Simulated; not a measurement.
# RuB₂: strain energy, fitted

RuB₂, Pmmn, a = 2.852 Å, b = 4.623 Å, c = 4.023 Å. The structure is a COD entry; whether it is the stable form wasn't checked. The program: PBEsol, PAW, 420 eV, Γ-centred 12×8×10 mesh on 6 atoms, Gaussian smearing 0.10 eV; no spin polarisation. Series: equal strain along all axes, cell held, atoms relaxed; x is the strain in per cent. y is the free energy over the unstrained cell, V0 = 8.841 Å³/atom.

| x (%) | y (meV/atom) |
| --- | --- |
| -4.5 | ? |
| -3.0 | 75.56 |
| -1.5 | 17.96 |
| 0.0 | 0.00 |
| 1.5 | 16.32 |
| 3.0 | 62.08 |
| 4.5 | 132.84 |

Task: Fit y = c2 x² + c3 x³ to the other rows, turn c2 into a modulus, and predict the missing energy.

Result: Least squares on the rows shown. y = 7.6550 x² − 0.24427 x³. In eV per unit strain² c2 is 76.55; the stiffness is B for this strain (E = 9/2 B V0 ε², shape held): 2 × 76.55 × 160.2 / (9 × 8.841) = 308 GPa. At x = -4.5 the fit asked for gives 177.27 meV/atom. The run gave 178.73 meV/atom, so the fit is 1.46 meV/atom too low, 0.82 % of the span of the series, against an rms of 0.12 meV/atom on the fitted rows. The row lies outside the fitted range. With a term in x⁴ added, a fit to the same known rows predicts 178.34 meV/atom, so most of the miss is curvature that the known rows already hold.

Wall-clock times with 6 atoms in the input, where recorded: PBEsol single point, 8.7 s on one thread of Intel Xeon Platinum 8488C (Sapphire Rapids); PBEsol relaxation (6 runs), 56 to 89 s each on one thread of Arm Neoverse V1. Each time covers all that its run computed. The hosts were shared, and the program was a development build.
